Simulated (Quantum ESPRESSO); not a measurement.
Crystal: TiClO.

```xyz
6
Lattice="3.3800 0.0000 0.0000 0.0000 3.7900 0.0000 0.0000 0.0000 8.0300" Properties=species:S:1:pos:R:3 pbc="T T T"
Ti    1.6900    0.0000    7.0503
Ti    0.0000    1.8950    0.9797
Cl    0.0000    0.0000    5.4604
Cl    1.6900    1.8950    2.5696
O     0.0000    0.0000    0.5220
O     1.6900    1.8950    7.5080
```

Base run:

```yaml
Program: Quantum ESPRESSO 7.5
Functional: PBEsol
Potentials_or_basis: GBRV 1.5 PBEsol
Cutoff: 612 eV
Density_cutoff: 4898 eV
k_mesh: 8 × 7 × 4
Occupations: fermi-dirac, width 0.05 eV
Spin: no spin polarisation
```

Its results: band gap on the k mesh none (metal or under the smearing width); pressure -1.8 GPa; largest force 1.817 eV/Å.

Problem. The run is repeated on the same cell with these changes: functional from PBEsol to LDA; potentials or basis from GBRV 1.5 PBEsol to GBRV 1.5 LDA. What comes out?

Solution. Band gap on the k mesh none (metal or under the smearing width); pressure -5.1 GPa; largest force 1.907 eV/Å.

Caveats: the cell's inner coordinates are idealised or old, which leaves forces on the atoms; semilocal functionals often make such compounds metallic where correlation or magnetic order opens a gap, which also shifts bond lengths; this functional lacks dispersion, which binds the layers, so the pressure and a relaxed spacing across them are unreliable (some runs).

Not every run made on this cell is shown here.

Wall-clock times with 6 atoms in the input: PBEsol band structure, 2.8 min; LDA band structure, 2.8 min. They ran on 2 MPI ranks of Arm Neoverse V2. Each time covers all that its run computed. The hosts were shared with other jobs, which can slow a run.
